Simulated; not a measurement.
# Settings compared: LiF

Input:

```yaml
crystal:
  lattice:
    - [0.0, 1.9928, 1.9928]
    - [1.9928, 0.0, 1.9928]
    - [1.9928, 1.9928, 0.0]
  atoms:
    - { symbol: Li, position: [0.0, 0.0, 0.0] }
    - { symbol: F, position: [0.5, 0.5, 0.5] }
  symmetry: { tolerance: 0.0003 }
kpoints:
  mp_grid: { grid: [8, 8, 8], shift: [0, 0, 0] }
magnetization:
  spin_polarized: false
scf:
  occupations: { method: fermi_dirac }
hamiltonian:
  pseudopotentials: { kind: paw }
  xc: pbe
basis:
  ecutwfc: 420
output:
  forces: true
  stress: true
  eigenvalues: true
relax:
  max_steps: 40
  cell: {}
```

Run with:

```bash
dft run input.yaml --threads 1 --pin off --max-ram 2560MiB --backend cpu --events-out ev --progress --plain --runs-dir out
```

Origin of the cell: a database entry, scaled a little.

The smearing width isn't typed, so it takes its default of 0.1 eV.

Output of this run (shortened):

```
Pseudopotentials: kind: paw
Pseudopotential: Li, paw, valence charge 3, recommended cutoff 420 eV (normal), Li.paw
Pseudopotential: F, paw, valence charge 7, recommended cutoff 420 eV (normal), F.paw
Functional definition: PBE
  exchange = pbe_x(kappa = kappa, mu = beta*pi^2/3)
  correlation = pbe_c(beta = beta)
Crystal: 2 atoms, lattice volume = 15.828 Å³
Basis set: ecut = 420 eV, 331 PW (Γ), exchange–correlation on 40×40×40 points (8 copies of the dense FFT grid, shifted against one another)
Bands: 9, of which v1, the nominal top of the filled ones, is band 5 counted from 1 (4 counted from 0)
Symmetry: 48 space group operations
Space group: Fm-3m (ITA 225), of the structure as read, at distance tolerance 7.5e-4 Å
k-points: 29 of 512
[… 4 lines left out …]
Initial density: superposition of atomic densities (neutral atoms: chi_scale 0, normalization atom), corrected by the library's trained network
Functional: x = pbe(κ = 0.804, μ = 0.219515), c = pbe(β = 0.066725)
SCF iter   1: F=—  HF=-1016.156650 eV  Δρ=4.99e-4  dr2=5.53e-6
SCF iter   2: F=—  HF=-1016.156751 eV  Δρ=3.96e-4  dr2=1.19e-5
SCF iter   3: F=—  HF=-1016.156773 eV  Δρ=1.79e-4  dr2=6.11e-7
SCF iter   4: F=—  HF=-1016.156794 eV  Δρ=1.68e-4  dr2=2.49e-6  recentre
SCF iter   5: F=—  HF=-1016.156792 eV  Δρ=7.68e-5  dr2=2.67e-7
SCF iter   6: F=-1016.156794 eV  HF=-1016.156794 eV  Δρ=3.34e-5  dr2=9.22e-8
relax step   1: F+E_penalty+E_count = -1016.156794 eV  Δ(F+E_penalty+E_count) = +0.000e0 eV  max|allowed force component| = 0.0 eV/Å  Δτ_max = 0.0000 Å  P = +4.685 GPa  Ω = 15.828 Å³  (6 SCF […]
relax step   2: F+E_penalty+E_count = -1016.162413 eV  Δ(F+E_penalty+E_count) = -5.619e-3 eV  max|allowed force component| = 0.0 eV/Å  Δτ_max = 0.0000 Å  P = +3.003 GPa  Ω = 16.116 Å³  energy […]
relax step   3: F+E_penalty+E_count = -1016.165213 eV  Δ(F+E_penalty+E_count) = -2.799e-3 eV  max|allowed force component| = 0.0 eV/Å  Δτ_max = 0.0000 Å  P = +0.102 GPa  Ω = 16.658 Å³  energy […]
relax step   4: F+E_penalty+E_count = -1016.165134 eV  Δ(F+E_penalty+E_count) = +7.839e-5 eV  max|allowed force component| = 0.0 eV/Å  Δτ_max = 0.0000 Å  P = +0.001 GPa  Ω = 16.678 Å³  energy […]
relax step   5: F+E_penalty+E_count = -1016.170710 eV  Δ(F+E_penalty+E_count) = -5.576e-3 eV  max|allowed force component| = 0.0 eV/Å  Δτ_max = 0.0000 Å  P = +0.625 GPa  Ω = 16.678 Å³  stress off target by 6.25e-1 GPa […]
relax step   6: F+E_penalty+E_count = -1016.170480 eV  Δ(F+E_penalty+E_count) = +2.303e-4 eV  max|allowed force component| = 0.0 eV/Å  Δτ_max = 0.0000 Å  P = +0.096 GPa  Ω = 16.801 Å³  energy […]
relax step   7: F+E_penalty+E_count = -1016.170397 eV  Δ(F+E_penalty+E_count) = +8.248e-5 eV  max|allowed force component| = 0.0 eV/Å  Δτ_max = 0.0000 Å  P = +0.007 GPa  Ω = 16.822 Å³  energy […]
relax step   8: F+E_penalty+E_count = -1016.170881 eV  Δ(F+E_penalty+E_count) = -4.836e-4 eV  max|allowed force component| = 0.0 eV/Å  Δτ_max = 0.0000 Å  P = +0.036 GPa  Ω = 16.822 Å³  stress off target by 3.60e-2 GPa […]
SCF 8 converged in 5 iterations: F = -1016.170881 eV  dr2 = 5.63e-12
basis re-selected at this cell: Δ(F+E_penalty+E_count) = -4.836e-4 eV, ΔP = +0.029 GPa vs the last step (what re-selecting the basis moved, of the pressure what is left beyond the Pulay corre […]
SCF converged after 5 iterations
Free energy (F): -1016.170881 eV
Harris-Foulkes:  -1016.170881 eV  (|F-HF|=2.15e-10)
Internal energy: -1016.170881 eV  (E = F + TS)
E sigma→0 (E₀):  -1016.170881 eV
Fermi energy:    5.384421 eV
--- Per-component energies (eV) ---
  E_band       = -119.773054
  E_kinetic    = 230.231264
  E_local      = -649.338096  (includes V_loc(G=0)·N_el)
  E_nonlocal   = 40.325169
  E_hartree    = 227.842969
  E_xc         = -91.736793
  E_vxc        = -117.664027  (∫ρ·V_xc dr)
  E_paw        = -221.754722  (= ΣΔE_a)
  E_vpaw       = -79.015514  (= ΣTr[D̂ρ^β])
  E_aug_tail   = 0.002240  (compensation charges beyond the density's cutoff)
  E_ewald      = -551.742911
  E_smearing   = -0.000000  (= −TS)
  Σ components = -1016.170881   (vs F -1016.170881, Δ=0.00e0)
--- Forces (eV/Å), atoms counted from 1 ---
  atom   1  Li    -0.000000     0.000000    -0.000000
  atom   2  F      0.000000    -0.000000     0.000000
  max |Σ_I F_I| component: 0.0 eV/Å
--- Stress (GPa, compression-positive) ---
        0.035989      -0.000000      -0.000000
       -0.000000       0.035989      -0.000000
       -0.000000      -0.000000       0.035989
  P = ⅓ Tr σ = 0.0360 GPa (0.360 kbar)
--- Relaxed structure (6 steps of the walk, 6 accepted, 2 SCFs on fresh bases) ---
  F+E_penalty+E_count = -1016.170881 eV   max|allowed force component| = 0.0 eV/Å   (the final SCF, on the basis selected at the relaxed cell)
  cell:  # Å, volume = 16.8216 Å³
    - [0.0, 2.033663, 2.033663]
    - [2.033663, 0.0, 2.033663]
    - [2.033663, 2.033663, 0.0]
  atoms:
    - { symbol: Li, position: [0.0, 0.0, 0.0] }
    - { symbol: F, position: [0.500000, 0.500000, 0.500000] }
```

The same input was run again with these changes:

1. `accuracy` default → medium
2. `scf.mixing.preconditioner` default → resta; `magnetization` { spin_polarized: false } → { spin_polarized: true } (starts: flip); `kpoints.mp_grid.grid` [8, 8, 8] → [3, 3, 3]; typed moments: none
3. `scf.mixing.algorithm` default → broyden; `scf.mixing.beta` default → 0.05; `scf.mixing.ndim` default → 4; `basis.ecutwfc` 420 → "200 eV"
4. `scf.occupations.method` fermi_dirac → gaussian; `scf.occupations.width` default → 0.05; `scf.lower_state_search` default → light

```tsv
run	end	SCF iterations	volume (Å³/atom)	max force component (eV/Å)	moment (μB)	ΔE(σ→0) (meV/atom)
base	converged	37	8.41	0.000	–	0
1	converged	37	8.41	0.000	–	0.00
2	converged	41	8.45	0.000	0.00	9.69
3	relaxation steps ran out	240	–	–	–	–
4	converged	37	8.41	0.000	–	0.00
```

Energies are compared only where functional, datasets, charge and starting cell are the same.

Not properties of the system: run 2 (too coarse or loose: `kpoints.mp_grid.grid` = [3, 3, 3]).

Caveats of the base run: the relaxation held the start's symmetry, so the end may be a saddle point.

Run 2: spin is on but no moment was typed.

The base run took 6.8 s on 1 thread of Arm Neoverse N1, on a shared host, peak memory 0.27 GiB, from the program's own first density.
